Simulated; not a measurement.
# TiOs (Pm-3m) in the unnamed code: notebook

Runs on TiOs. Level: PBEsol. Tasks: single point, equation of state.

Program: the unnamed code. These are calculated values, not measurements. Logs are shortened: lines on timing, memory, paths and dates and some standing lists are left out, and cuts for length are marked.

**1. The structure**

It takes space group Pm-3m (No. 221, cubic). The conventional cell has a = 3.080 Å, b = 3.080 Å, c = 3.080 Å, α = 90.00°, β = 90.00°, γ = 90.00°. Os (site symmetry m-3m) is surrounded by 8 Ti at 2.67 Å. Around Ti (site symmetry m-3m) lie 8 Os at 2.67 Å.

**2. Single point, PBEsol, 13.73 Å³/atom (volume scaled by 0.94)**

input.yaml

```yaml
crystal:
  lattice:
    - [3.0171252148, 0.0, 0.0]
    - [0.0, 3.0171252148, 0.0]
    - [0.0, 0.0, 3.0171252148]
  atoms:
    - { symbol: Os, position: [0.0, 0.0, 0.0] }
    - { symbol: Ti, position: [0.5, 0.5, 0.5] }
hamiltonian:
  xc: pbesol
  pseudopotentials: { kind: paw, source: jth, xc_functional: pbe }
kpoints:
  mp_grid: { grid: [9, 9, 9] }
scf:
  occupations: { method: fermi_dirac, width: 0.05 }
output:
  forces: true
  stress: true
  eigenvalues: true
  write_density: true
  write_potential: true
  elf: true
  volumetric_format: npy
```

Potentials or basis: JTH PAW.

Run with:

```sh
dft run input.yaml --threads 2 --pin off --max-ram 5632MiB --backend cpu --events-out ev --progress --plain --runs-dir out
```

The log of the run:

```text
Warning: the checks of this Os dataset prove no rule for summing its radial tables, as where they were carried onto another mesh than they were made on, and Gregory's rule is taken, under which a leading mesh point left out moves its sums only by what lay on the interval it spanned. That does not make them correct, and they differ from Quantum ESPRESSO's on this file; a re-export a fraction of a mesh step off can move them. hamiltonian.pseudopotentials.radial_quadrature: simpson_from_first_knot sums it by `pw.x`'s rule; on a PAW file no value gives `pw.x`'s numbers. What more to know: hamiltonian.pseudopotentials.radial_quadrature, in the input reference
Warning: the checks of this Ti dataset prove no rule for summing its radial tables, as where they were carried onto another mesh than they were made on, and Gregory's rule is taken, under which a leading mesh point left out moves its sums only by what lay on the interval it spanned. That does not make them correct, and they differ from Quantum ESPRESSO's on this file; a re-export a fraction of a mesh step off can move them. hamiltonian.pseudopotentials.radial_quadrature: simpson_from_first_knot sums it by `pw.x`'s rule; on a PAW file no value gives `pw.x`'s numbers. What more to know: hamiltonian.pseudopotentials.radial_quadrature, in the input reference
Warning: RAYON_NUM_THREADS=2 ignored (pool sized by the plan → 2); use --threads N
Engine: dft, aarch64-unknown-linux-gnu
Pseudopotentials: kind: paw
Pseudopotential: Os, paw, valence charge 8, recommended cutoff 600 eV (normal), Os.paw
Pseudopotential: Ti, paw, valence charge 12, recommended cutoff 1230 eV (normal), Ti.paw
Functional definition: PBEsol
  exchange = pbesol_x
  correlation = pbesol_c
Crystal: 2 atoms, lattice volume = 27.465 Å³
Basis set: ecut = 1230 eV, 2721 PW (Γ), exchange–correlation on 72×72×72 points (8 copies of the dense FFT grid, shifted against one another)
Bands: 14, of which v1, the nominal top of the filled ones, is band 10 counted from 1 (9 counted from 0)
Symmetry: 48 space group operations
Space group: Pm-3m (ITA 221), of the structure as read, at distance tolerance 3.0e-5 Å
k-points: 35 of 729
Non-local potential: Os, projectors of the file, l = 0: 2, l = 1: 2, l = 2: 2
Non-local potential: Ti, projectors of the file, l = 0: 2, l = 1: 2, l = 2: 2
PAW form: soft (Blöchl's): semilocal exchange-correlation on the pseudo side does not see the compensation charge
PAW frozen core: Ti, regenerated for the run's functional, and the local potential with it (the file was generated under x = pbe(κ = 0.804, μ = 0.2195149727645171), c = pbe(β = 0.06672455060314922))
PAW one-centre angular grid: Os, 590 points (default); XC on 64 Gauss nodes
PAW one-centre angular grid: Ti, 590 points (default); XC on 64 Gauss nodes
Initial density: superposition of atomic densities (chi_scale 0.1, normalization cell, long waves kept (reshape's long-wave potential 0.00 eV rms))
Initial wavefunctions: pseudopotential atomic-orbital guess
Functional: x = pbesol(κ = 0.804, μ = 0.12345679012345678), c = pbesol(β = 0.046)
SCF iter   1: F=—  HF=-11837.177584 eV  |F-HF|=—  |Δ(HF+E_count)|=         —  Δρ=1.32e-1  dr2=4.60e0  ethr=3.10e-3  ⟨swp⟩=8.5  Hψ=3798  notcnv=0
preconditioner: auto → none  [insulator: Δε(μ)=0.136 eV  Ē_g=5.974 eV  σ=0.050 eV  W_gap=0.58  n_scr=6 (ndim 8)  ℏωp=24.5 eV  f_vac=0.000  D(μ)=0.38/eV (n_scr^D=0)  ε∞_Penn≈17.9]
SCF iter   2: F=—  HF=-11835.567121 eV  |F-HF|=—  |Δ(HF+E_count)|=    1.61e0  Δρ=2.95e-2  dr2=1.59e-1  ethr=3.10e-3  ⟨swp⟩=3.1  Hψ=1353  notcnv=0
SCF iter   3: F=—  HF=-11835.505023 eV  |F-HF|=—  |Δ(HF+E_count)|=   6.21e-2  Δρ=7.70e-3  dr2=7.55e-3  ethr=7.95e-4  ⟨swp⟩=2.2  Hψ=866  notcnv=0
SCF iter   4: F=—  HF=-11835.500378 eV  |F-HF|=—  |Δ(HF+E_count)|=   4.65e-3  Δρ=4.73e-4  dr2=4.58e-5  ethr=3.77e-5  ⟨swp⟩=2.3  Hψ=850  notcnv=0
SCF iter   5: F=—  HF=-11835.500442 eV  |F-HF|=—  |Δ(HF+E_count)|=   6.42e-5  Δρ=8.55e-5  dr2=1.09e-6  ethr=2.29e-7  ⟨swp⟩=2.3  Hψ=769  notcnv=0
SCF iter   6: F=-11835.500442 eV  HF=-11835.500442 eV  |F-HF|=5.91e-10  |Δ(HF+E_count)|=   1.39e-7  Δρ=3.17e-6  dr2=1.04e-9  ethr=5.00e-10  ⟨swp⟩=9.2  Hψ=3609  notcnv=0
SCF 1 converged in 6 iterations: F = -11835.500442 eV  dr2 = 1.04e-9
SCF converged after 6 iterations
Free energy (F): -11835.500442 eV
Harris-Foulkes:  -11835.500442 eV  (|F-HF|=5.91e-10)
Internal energy: -11835.495765 eV  (E = F + TS)
E sigma→0 (E₀):  -11835.498104 eV
Entropy (-TS):   -0.004677 eV (-2.338 meV/atom)
Fermi energy:    18.409408 eV
--- Per-component energies (eV) ---
  E_band       = 17.341620
  E_kinetic    = 393.470613
  E_local      = -790.667535  (includes V_loc(G=0)·N_el)
  E_nonlocal   = 200.694602
  E_hartree    = 311.557460
  E_xc         = -205.270633
  E_vxc        = -192.584290  (∫ρ·V_xc dr)
  E_paw        = -9969.689130  (= ΣΔE_a)
  E_vpaw       = -216.687148  (= ΣTr[D̂ρ^β])
  E_aug_tail   = -0.000025  (compensation charges beyond the density's cutoff)
  E_ewald      = -1775.730440
  E_core_change = 0.139323  (= ΣΔE_core)
  E_smearing   = -0.004677  (= −TS)
  E_closure    = 0.000000  (closes the sum)
  Σ components = -11835.500442   (vs F -11835.500442, Δ=0.00e0)
--- Forces (eV/Å), atoms counted from 1 ---
  atom   1  Os    -0.00000000     0.00000000     0.00000000
  atom   2  Ti     0.00000000     0.00000000     0.00000000
  max |Σ_I F_I| component: 2.63e-30 eV/Å
--- Stress (GPa, compression-positive) ---
       13.219486       0.000000       0.000000
        0.000000      13.219486       0.000000
        0.000000       0.000000      13.219486
  P = ⅓ Tr σ = 13.2195 GPa (132.195 kbar)
--- Band table (eV; the first three rows and the last of 35) ---
  k-point 0: bands = ["-38.1762", "-14.4341", "-14.4341", "-14.4341", "9.5630", "12.6511", "12.6511", "16.9779", "16.9779", "16.9779", "20.3985", "20.3985", "22.4450", "22.4450"]
  k-point 1: bands = ["-38.1722", "-14.4718", "-14.4333", "-14.4333", "9.8492", "12.7875", "12.8779", "16.9263", "16.9263", "17.0855", "20.0960", "20.5056", "21.8349", "21.8349"]
  k-point 2: bands = ["-38.1618", "-14.5664", "-14.4311", "-14.4311", "10.6407", "13.1800", "13.4879", "16.8115", "16.8115", "17.3930", "19.3023", "20.7071", "20.7071", "20.7689"]
  k-point 34: bands = ["-38.0917", "-14.6734", "-14.6734", "-14.6705", "14.3883", "14.5593", "14.5593", "16.5504", "16.6458", "16.6458", "19.9523", "19.9523", "21.6200", "21.6200"]
```

Run time: 3 s. Hardware: 2 threads of Arm Neoverse V1, shared host; peak memory 0.37 GiB.

Results:

```
Free energy            : -11835.5004 eV
Pressure               : 13.2 GPa
Band gap on the k mesh : none (metal or under the smearing width)
```

**3. Single point, PBEsol, 14.02 Å³/atom (volume scaled by 0.96)**

input.yaml, as its differences from that of step 2:

```diff
@@ -2,5 +2,5 @@
   lattice:
-    - [3.0171252148, 0.0, 0.0]
-    - [0.0, 3.0171252148, 0.0]
-    - [0.0, 0.0, 3.0171252148]
+    - [3.0383732756, 0.0, 0.0]
+    - [0.0, 3.0383732756, 0.0]
+    - [0.0, 0.0, 3.0383732756]
   atoms:
```

Potentials or basis: JTH PAW.

Run with:

```sh
dft run input.yaml --threads 2 --pin off --max-ram 5632MiB --backend cpu --events-out ev --progress --plain --runs-dir out
```

It took 3.2 s on 2 threads of Arm Neoverse V1, shared host; peak memory 0.37 GiB.

It converged, with:

| Quantity | Value |
| --- | --- |
| Free energy | -11835.5365 eV |
| Pressure | 6.7 GPa |
| Band gap on the k mesh | none (metal or under the smearing width) |

**4. Single point, PBEsol, 14.32 Å³/atom (volume scaled by 0.98)**

input.yaml, as its differences from that of step 3:

```diff
@@ -2,5 +2,5 @@
   lattice:
-    - [3.0383732756, 0.0, 0.0]
-    - [0.0, 3.0383732756, 0.0]
-    - [0.0, 0.0, 3.0383732756]
+    - [3.0593282362, 0.0, 0.0]
+    - [0.0, 3.0593282362, 0.0]
+    - [0.0, 0.0, 3.0593282362]
   atoms:
@@ -19,5 +19 @@
   eigenvalues: true
-  write_density: true
-  write_potential: true
-  elf: true
-  volumetric_format: npy
```

Run with:

```sh
dft run input.yaml --threads 2 --pin off --max-ram 5632MiB --backend cpu --events-out ev --progress --plain --runs-dir out
```

Run time: 2.4 s. Hardware: 2 threads of Arm Neoverse V1, shared host; peak memory 0.36 GiB.

It converged, with:

```yaml
Free_energy: -11835.5501 eV
Pressure: 0.9 GPa
Band_gap_on_the_k_mesh: none (metal or under the smearing width)
```

**5. Single point, PBEsol, 14.61 Å³/atom**

input.yaml, as its differences from that of step 4:

```diff
@@ -2,5 +2,5 @@
   lattice:
-    - [3.0593282362, 0.0, 0.0]
-    - [0.0, 3.0593282362, 0.0]
-    - [0.0, 0.0, 3.0593282362]
+    - [3.08, 0.0, 0.0]
+    - [0.0, 3.08, 0.0]
+    - [0.0, 0.0, 3.08]
   atoms:
@@ -19 +19,5 @@
   eigenvalues: true
+  write_density: true
+  write_potential: true
+  elf: true
+  volumetric_format: npy
```

Run with:

```sh
dft run input.yaml --threads 2 --pin off --max-ram 5632MiB --backend cpu --events-out ev --progress --plain --runs-dir out
```

Run time: 3.3 s. Hardware: 2 threads of Arm Neoverse V1, shared host; peak memory 0.38 GiB.

The run converged. Its results:

```
Free energy            : -11835.5435 eV
Pressure               : -4.4 GPa
Band gap on the k mesh : none (metal or under the smearing width)
```

**6. Single point, PBEsol, 14.90 Å³/atom (volume scaled by 1.02)**

input.yaml, as its differences from that of step 5:

```diff
@@ -2,5 +2,5 @@
   lattice:
-    - [3.08, 0.0, 0.0]
-    - [0.0, 3.08, 0.0]
-    - [0.0, 0.0, 3.08]
+    - [3.1003979454, 0.0, 0.0]
+    - [0.0, 3.1003979454, 0.0]
+    - [0.0, 0.0, 3.1003979454]
   atoms:
```

Potentials or basis: JTH PAW.

Run with:

```sh
dft run input.yaml --threads 2 --pin off --max-ram 5632MiB --backend cpu --events-out ev --progress --plain --runs-dir out
```

Run time: 3.3 s. Hardware: 2 threads of Arm Neoverse V1, shared host; peak memory 0.37 GiB.

It converged, with:

```yaml
Free_energy: -11835.5189 eV
Pressure: -9.0 GPa
Band_gap_on_the_k_mesh: none (metal or under the smearing width)
```

**7. Single point, PBEsol, 15.19 Å³/atom (volume scaled by 1.04)**

input.yaml, as its differences from that of step 6:

```diff
@@ -2,5 +2,5 @@
   lattice:
-    - [3.1003979454, 0.0, 0.0]
-    - [0.0, 3.1003979454, 0.0]
-    - [0.0, 0.0, 3.1003979454]
+    - [3.1205309638, 0.0, 0.0]
+    - [0.0, 3.1205309638, 0.0]
+    - [0.0, 0.0, 3.1205309638]
   atoms:
@@ -19,5 +19 @@
   eigenvalues: true
-  write_density: true
-  write_potential: true
-  elf: true
-  volumetric_format: npy
```

Run with:

```sh
dft run input.yaml --threads 2 --pin off --max-ram 5632MiB --backend cpu --events-out ev --progress --plain --runs-dir out
```

Run time: 2.6 s. Hardware: 2 threads of Arm Neoverse V1, shared host; peak memory 0.37 GiB.

Results (log left out):

* Free energy: -11835.4781 eV
* Pressure: -13.3 GPa
* Band gap on the k mesh: none (metal or under the smearing width)

**8. Single point, PBEsol, 15.49 Å³/atom (volume scaled by 1.06)**

input.yaml, as its differences from that of step 7:

```diff
@@ -2,5 +2,5 @@
   lattice:
-    - [3.1205309638, 0.0, 0.0]
-    - [0.0, 3.1205309638, 0.0]
-    - [0.0, 0.0, 3.1205309638]
+    - [3.1404074931, 0.0, 0.0]
+    - [0.0, 3.1404074931, 0.0]
+    - [0.0, 0.0, 3.1404074931]
   atoms:
```

Run with:

```sh
dft run input.yaml --threads 2 --pin off --max-ram 5632MiB --backend cpu --events-out ev --progress --plain --runs-dir out
```

Run time: 2.6 s. Hardware: 2 threads of Arm Neoverse V1, shared host; peak memory 0.37 GiB.

Results (log left out):

| Item | Value |
| --- | --- |
| Free energy | -11835.4228 eV |
| Pressure | -17.0 GPa |
| Band gap on the k mesh | none (metal or under the smearing width) |

**9. Equation of state, PBEsol**

Potentials or basis: JTH PAW.

No new run: the results of the series are fitted here.

What came out:

| Quantity | Value |
| --- | --- |
| Equilibrium volume | 14.36 Å³/atom |
| Bulk modulus | 267 GPa |
| Pressure derivative of the bulk modulus | 4.4 |

Energy against volume, from the lowest point:
```csv
volume (Å³/atom),energy (meV/atom)
13.733,24.82
14.025,6.78
14.317,0.00
14.609,3.27
14.901,15.57
15.193,35.97
15.486,63.66
```

Spin-orbit coupling is left out, which matters for the levels of Os.
